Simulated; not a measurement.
A run of the program is set up as follows.

File input.yaml:

```yaml
crystal:
  lattice:
    - [3.65, 0.0, 0.0]
    - [-1.825, 3.1609927238, 0.0]
    - [0.0, 0.0, 12.3]
  atoms:
    - { symbol: As, position: [0.6666666667, 0.3333333333, 0.25] }
    - { symbol: As, position: [0.3333333333, 0.6666666667, 0.75] }
    - { symbol: As, position: [0.0, 0.0, 0.5] }
    - { symbol: As, position: [0.0, 0.0, 0.0] }
    - { symbol: Ti, position: [0.6666666667, 0.3333333333, 0.875] }
    - { symbol: Ti, position: [0.3333333333, 0.6666666667, 0.375] }
    - { symbol: Ti, position: [0.6666666667, 0.3333333333, 0.625] }
    - { symbol: Ti, position: [0.3333333333, 0.6666666667, 0.125] }
hamiltonian:
  xc: pbesol
  pseudopotentials: { kind: paw }
kpoints:
  mp_grid: { grid: [8, 8, 3] }
scf:
  occupations: { method: fermi_dirac, width: 0.05 }
output:
  forces: true
  stress: true
  eigenvalues: true
```

Potentials or basis: built-in PAW.

The run is started by

```bash
$ dft run input.yaml --threads 4 --pin off --max-ram 11264MiB --backend cpu --events-out ev --progress --plain --runs-dir out
```

**Question.** What does it give for the band gap on the k mesh?

**Answer.** None (metal or under the smearing width).

**Question.** What does it give for the largest force?

**Answer.** 0.891 eV/Å.

**Question.** Estimate the pressure.

**Answer.** -5.9 GPa.

Stress tensor (GPa, compression positive):
```
-5.66  0.00  0.00
 0.00 -5.66  0.00
 0.00  0.00 -6.50
```

Caveat: the PAW data sets come from PBE, with cores solved anew for the run's functional, which leaves a small shift of forces and pressure.

Cost: the PBEsol single point behind this (8 atoms in its input) took 1.7 s (wall time) on 4 threads of Intel Xeon 6975P-C (Granite Rapids), with a peak memory of 0.66 GiB. The host was shared, so the time is rough. The program was a development build.
